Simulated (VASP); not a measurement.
Te2Pd:

```
CELL_PARAMETERS angstrom
4.03650 0.00000 0.00000
-2.01825 3.49571 0.00000
0.00000 0.00000 5.12620
ATOMIC_POSITIONS crystal
Te 0.33333 0.66667 0.25000
Te 0.66667 0.33333 0.75000
Pd 0.00000 0.00000 0.00000
```

| Quantity | Value |
| --- | --- |
| Program | VASP 6.6.1 |
| Task | relaxation of cell and atoms |
| Functional | PBEsol |
| Dispersion | D3(BJ) |
| Potentials or basis | VASP PAW PBE potentials, release 64 (Te, Pd) |
| Cutoff | 520 eV |
| k mesh | 3 × 3 × 1 |
| Occupations | gaussian, width 0.02 eV |
| Spin | no spin polarisation |

At the start: pressure -0.7 GPa; volume 24.11 Å³/atom.

How do energy, volume and symmetry change on relaxing?

Over 16 steps the energy falls by 205.7 meV/atom and the volume is 22.65 Å³/atom (-6.1 %); space group P-3m1 (No. 164, to 0.05 Å).

Step by step:
```tsv
step	energy change (eV)	largest force (eV/Å)	pressure (GPa)	volume (Å³)
1	0.0000	1.2750	-0.74	72.33
2	-0.5345	0.6131	-1.12	70.77
3	-0.5769	0.4891	-0.86	70.00
4	-0.5773	0.4822	-0.84	69.94
5	-0.6054	0.3415	0.25	68.57
6	-0.6126	0.1938	1.33	67.45
7	-0.6042	0.3309	-2.01	68.81
8	-0.6167	0.0034	0.06	67.94
9	-0.6171	0.0070	-0.05	68.00
10	-0.6171	0.0091	-0.08	68.02
11	-0.6171	0.0089	-0.08	68.01
12	-0.6171	0.0174	0.09	67.90
13	-0.6171	0.0142	0.03	67.95
14	-0.6172	0.0055	0.01	67.94
15	-0.6172	0.0016	0.01	67.93
16	-0.6172	0.0001	-0.01	67.94
```

Final structure:
```yaml
crystal:
  lattice:
    - [3.73254, 0.00000, 0.00000]
    - [-1.86627, 3.23247, 0.00000]
    - [0.00000, 0.00000, 5.63126]
  atoms:
    - { symbol: Te, position: [0.33333, 0.66667, 0.27741] }
    - { symbol: Te, position: [0.66667, 0.33333, 0.72259] }
    - { symbol: Pd, position: [0.00000, 0.00000, 0.00000] }
```

Caveat: the k mesh is coarse (spacing up to 1.23 Å⁻¹), so the values aren't converged; the PAW data sets were made with another functional, which shifts forces and pressure a little; pairwise dispersion overbinds metals, which lowers pressure and volume.

The PBEsol+D3(BJ) cell relaxation behind this (3 atoms in its input) took 2.3 min of wall time on one MPI rank of Intel Xeon Platinum 8259CL (Skylake/Cascade Lake). Launch command: `mpirun -np 1 vasp_std > vasp.out`. The host was shared, so the time is rough.
